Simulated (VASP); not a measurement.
# Ti3Pt (Pm-3n) in VASP: settings compared, part 2 of 2

VASP 6.6.1. The steps go on from the part before.

## (4) Relaxation of cell and atoms, PBE

This run uses another cell than the first one, of 15.82 Å³/atom, 1.032 times its volume.

INCAR

```
PREC = Accurate
ENCUT = 300
EDIFF = 1E-7
ISMEAR = 1
SIGMA = 0.1
LREAL = F
LASPH = T
NELM = 80
ALGO = Normal
ISIF = 3
LWAVE = F
LCHARG = F
GGA = PE
IBRION = 2
NSW = 90
EDIFFG = -0.005
KPAR = 2
```

KPOINTS

```
Automatic mesh
0
Gamma
  4 4 4
```

POSCAR

```
Ti3Pt                                   
1.0
    5.0211165979     -0.0000000000     -0.0000000000
    0.0000000000      5.0211165979     -0.0000000000
    0.0000000000      0.0000000000      5.0211165979
  Ti              Pt            
     6     2
Direct
     0.2500000000000000    0.0000000000000000    0.5000000000000000
     0.5000000000000000    0.7500000000000000    0.0000000000000000
     0.7500000000000000    0.0000000000000000    0.5000000000000000
     0.5000000000000000    0.2500000000000000    0.0000000000000000
     0.0000000000000000    0.5000000000000000    0.7500000000000000
     0.0000000000000000    0.5000000000000000    0.2500000000000000
     0.0000000000000000    0.0000000000000000    0.0000000000000000
     0.5000000000000000    0.5000000000000000    0.5000000000000000
```

Potentials or basis: VASP PAW PBE potentials, release 64 (Ti, Pt).

The run is started by

```bash
> cat potpaw_PBE.64/Ti/POTCAR potpaw_PBE.64/Pt/POTCAR > POTCAR
> mpirun -np 2 vasp_std > vasp.out
```

OUTCAR:

```text
PREC = Accurate
   ENCUT = 300
   EDIFF = 1E-7
   ISMEAR = 1
   LREAL = F
   LASPH = T
   NELM = 80
   ISIF = 3
   GGA = PE
   IBRION = 2
   NSW = 90
   EDIFFG = -0.005

 ion  position               nearest neighbor table
   1  0.250  0.000  0.500-   3 2.51   3 2.51   8 2.81   7 2.81   8 2.81   7 2.81   4 3.07   2 3.07
                             4 3.07   5 3.07   5 3.07   6 3.07   6 3.07   2 3.07
   2  0.500  0.750  0.000-   4 2.51   4 2.51   8 2.81   8 2.81   7 2.81   7 2.81   1 3.07   1 3.07
                             3 3.07   5 3.07   6 3.07   5 3.07   6 3.07   3 3.07
   3  0.750  0.000  0.500-   1 2.51   1 2.51   8 2.81   7 2.81   8 2.81   7 2.81   4 3.07   2 3.07
                             4 3.07   5 3.07   5 3.07   6 3.07   6 3.07   2 3.07
   4  0.500  0.250  0.000-   2 2.51   2 2.51   8 2.81   8 2.81   7 2.81   7 2.81   3 3.07   1 3.07
                             3 3.07   5 3.07   6 3.07   5 3.07   6 3.07   1 3.07
   5  0.000  0.500  0.750-   6 2.51   6 2.51   8 2.81   7 2.81   7 2.81   8 2.81   3 3.07   4 3.07
                             1 3.07   3 3.07   1 3.07   2 3.07   4 3.07   2 3.07
   6  0.000  0.500  0.250-   5 2.51   5 2.51   8 2.81   7 2.81   7 2.81   8 2.81   3 3.07   4 3.07
                             1 3.07   3 3.07   1 3.07   2 3.07   4 3.07   2 3.07
   7  0.000  0.000  0.000-   1 2.81   2 2.81   3 2.81   4 2.81   5 2.81   6 2.81   1 2.81   3 2.81
                             5 2.81   6 2.81   2 2.81   4 2.81
   8  0.500  0.500  0.500-   1 2.81   2 2.81   3 2.81   4 2.81   5 2.81   6 2.81   2 2.81   4 2.81
                             1 2.81   3 2.81   5 2.81   6 2.81

  LATTYP: Found a simple cubic cell.
 ALAT       =     5.0211165979

  Lattice vectors:

 A1 = (   5.0211165979,   0.0000000000,   0.0000000000)
 A2 = (   0.0000000000,   5.0211165979,   0.0000000000)
 A3 = (   0.0000000000,   0.0000000000,   5.0211165979)

Analysis of symmetry for initial positions (statically):
=====================================================================
 Subroutine PRICEL returns:
 Original cell was already a primitive cell.

 Routine SETGRP: Setting up the symmetry group for a
 simple cubic supercell.

 Subroutine GETGRP returns: Found 48 space group operations
 (whereof 24 operations were pure point group operations)
 out of a pool of 48 trial point group operations.

The static configuration has the point symmetry T_h .
 The point group associated with its full space group is O_h .

Analysis of symmetry for dynamics (positions and initial velocities):
=====================================================================
 Subroutine PRICEL returns:
 Original cell was already a primitive cell.

 Routine SETGRP: Setting up the symmetry group for a
 simple cubic supercell.

 Subroutine GETGRP returns: Found 48 space group operations
 (whereof 24 operations were pure point group operations)
 out of a pool of 48 trial point group operations.

The dynamic configuration has the point symmetry T_h .
 The point group associated with its full space group is O_h .

 Subroutine INISYM returns: Found 48 space group operations
 (whereof 24 operations are pure point group operations),
 and found     1 'primitive' translations

----------------------------------------------------------------------------------------

                                     Primitive cell

  volume of cell :     126.5904

  direct lattice vectors                    reciprocal lattice vectors
     5.021116598  0.000000000  0.000000000     0.199158888  0.000000000  0.000000000
[... 67 lines left out ...]
   total plane-waves  NPLWV =  21952
   dimension x,y,z NGX =    28 NGY =   28 NGZ =   28
   dimension x,y,z NGXF=    56 NGYF=   56 NGZF=   56
   ions per type =               6   2
   NGX,Y,Z   is equivalent  to a cutoff of   9.27,  9.27,  9.27 a.u.
   NGXF,Y,Z  is equivalent  to a cutoff of  18.54, 18.54, 18.54 a.u.
 SYSTEM =  unknown system
   PREC   = accura    normal or accurate (medium, high low for compatibility)
   ISTART =      0    job   : 0-new  1-cont  2-samecut
   ICHARG =      2    charge: 1-file 2-atom 10-const
   ISPIN  =      1    spin polarized calculation?
   LNONCOLLINEAR =      F non collinear calculations
   LSORBIT =      F    spin-orbit coupling
   LASPH  =      T    aspherical Exc in radial PAW
   ENCUT  =  300.0 eV  22.05 Ry    4.70 a.u.   7.09  7.09  7.09*2*pi/ulx,y,z
   NELM   =     80;   NELMIN=  2; NELMDL= -5     # of ELM steps
   EDIFF  = 0.1E-06   stopping-criterion for ELM
   LREAL  =      F    real-space projection
   EDIFFG = -.5E-02   stopping-criterion for IOM
   NSW    =     90    number of steps for IOM
   IBRION =      2    ionic relax: 0-MD 1-quasi-New 2-CG
   NFREE  =      1    steps in history (QN), initial steepest desc. (CG)
   ISIF   =      3    stress and relaxation
   ISYM   =      2    0-nonsym 1-usesym 2-fastsym
   POTIM  = 0.5000    time-step for ionic-motion
   TEBEG  =    0.0;   TEEND  =   0.0 temperature during run
   PSTRESS=    0.0 pullay stress
   NELECT =      44.0000    total number of electrons
   NUPDOWN=      -1.0000    fix difference up-down
   EMIN   =  10.00;   EMAX   =-10.00  energy-range for DOS
   EFERMI =   0.00;   METHOD = LEGACY
   ISMEAR =     1;   SIGMA  =   0.10  broadening in eV -4-tet -1-fermi 0-gaus
   EFERMI_NEDOS =   21; number of points for ismear=-14 and -15
   IALGO  =     38    algorithm
   IMIX   =      4    mixing-type and parameters
     AMIX     =   0.40;   BMIX     =  1.00
     AMIX_MAG =   1.60;   BMIX_MAG =  1.00
  volume/ion in A,a.u.               =      15.82       106.78
  Fermi-wavevector in a.u.,A,eV,Ry     =   1.151044  2.175159 18.026403  1.324903
  Thomas-Fermi vector in A             =   2.287705
   LORBIT       =      0    0 simple, 1 ext, 2 COOP (PROOUT), +10 PAW based schemes
   GGA     = PE    functional components
   LHFCALC =     F    Hartree Fock is set to
   AEXX    =    0.0000 exact exchange contribution
   IVDW    =     0    specifies the selected vdW correction
   LEPSILON=     F    determine dielectric tensor
   LRPA    =     F    only Hartree local field effects (RPA)
 conjugate gradient relaxation of ions
 non-spin polarized calculation
 Methfessel and Paxton  Order N= 1 SIGMA  =   0.10
  energy-cutoff  :      300.00
  volume of cell :      126.59
 maximum number of plane-waves:      1510
   NGX = 15   NGY = 15   NGZ = 15

 number of electron      44.0000024 magnetization

 Free energy of the ion-electron system (eV)
  ---------------------------------------------------
  ext. energy  EPLUGINS =         0.00000000
  ---------------------------------------------------
  free energy    TOTEN  =       -64.02887238 eV

  energy without entropy =      -64.03172227  energy(sigma->0) =      -64.02982235

 E-fermi :   5.1019     XC(G=0): -11.9024

 val. band max:        5.0694281943   @ k =   0.5000   0.2500   0.2500
 cond. band min:       5.1149455980   @ k =   0.5000   0.5000   0.5000
 fundamental gap:      0.0455174037
 Fermi energy:         5.1018524674

 k-point     1 :       0.0000    0.0000    0.0000
  band No.  band energies     occupation
      1      -2.1142      2.00000
      2       0.7193      2.00000
      3       0.7193      2.00000
      4       1.0421      2.00000
      5       1.1548      2.00000
      6       1.1548      2.00000
[... 289 lines left out ...]
     26       6.7062     -0.00000
     27       6.7062     -0.00000

------------------------ aborting loop because EDIFF is reached ----------------------------------------

  FORCE on cell =-STRESS in cart. coord.  units (eV):
  Direction    XX          YY          ZZ          XY          YZ          ZX
  --------------------------------------------------------------------------------------
  -------------------------------------------------------------------------------------
  Total        0.0144612      0.0144612      0.0144612     -0.0000000     -0.0000000     -0.0000000
  in kB        0.1830267      0.1830267      0.1830267     -0.0000000     -0.0000000     -0.0000000
  external PRESSURE =       0.1830267 kB  Pullay stress =       0.0000000 kB

 VOLUME and BASIS-vectors are now :
 -----------------------------------------------------------------------------
  energy-cutoff  :      300.00
  volume of cell :      126.59
      direct lattice vectors                 reciprocal lattice vectors
     5.021116598  0.000000000  0.000000000     0.199158888  0.000000000  0.000000000
     0.000000000  5.021116598  0.000000000     0.000000000  0.199158888  0.000000000
     0.000000000  0.000000000  5.021116598     0.000000000  0.000000000  0.199158888

 POSITION                                       TOTAL-FORCE (eV/Angst)
 -----------------------------------------------------------------------------------
      1.25528      0.00000      2.51056         0.000000      0.000000      0.000000
      2.51056      3.76584      0.00000        -0.000000      0.000000     -0.000000
      3.76584      0.00000      2.51056        -0.000000     -0.000000     -0.000000
      2.51056      1.25528      0.00000         0.000000     -0.000000      0.000000
      0.00000      2.51056      3.76584        -0.000000     -0.000000      0.000000
      0.00000      2.51056      1.25528         0.000000      0.000000      0.000000
      0.00000      0.00000      0.00000        -0.000000      0.000000      0.000000
      2.51056      2.51056      2.51056        -0.000000      0.000000      0.000000
 -----------------------------------------------------------------------------------
    total drift:                                0.000000      0.000000      0.000000

  FREE ENERGIE OF THE ION-ELECTRON SYSTEM (eV)
  ---------------------------------------------------
  free  energy   TOTEN  =       -64.0288723824 eV

  energy  without entropy=      -64.0317222743  energy(sigma->0) =      -64.02982235

 reached required accuracy - stopping structural energy minimisation
```

Wall time 15 s (2 MPI ranks of Intel Xeon Platinum 8488C (Sapphire Rapids), shared host); peak memory 0.14 GiB.

What came out:

```
Free energy             : -64.0289 eV
Pressure after relaxing : 0.0 GPa
Band gap on the k mesh  : none (metal or under the smearing width)
```

Final structure:
```
Ti Pt
1.0
     5.02112    0.00000    0.00000
     0.00000    5.02112    0.00000
     0.00000    0.00000    5.02112
Ti Pt
6 2
Direct
  0.25000 0.00000 0.50000
  0.50000 0.75000 0.00000
  0.75000 0.00000 0.50000
  0.50000 0.25000 0.00000
  0.00000 0.50000 0.75000
  0.00000 0.50000 0.25000
  0.00000 0.00000 0.00000
  0.50000 0.50000 0.50000
```

Levels at points of the mesh, in eV from the Fermi level:
```csv
k point,band 20,band 21,band 22,band 23,band 24,band 25
"(0.00, 0.00, 0.00)",-0.78,-0.78,-0.78,-0.37,-0.37,-0.32
"(0.50, 0.00, 0.00)",-0.55,0.15,0.15,0.26,0.26,0.83
"(0.50, 0.50, 0.00)",-0.33,-0.18,0.12,0.12,1.00,1.00
"(0.50, 0.50, 0.50)",0.01,0.01,0.01,0.01,0.01,1.60
```

Caveat: the relaxation stopped at its first step, so nothing moved. Spin-orbit coupling is left out, which matters for the levels of Pt.
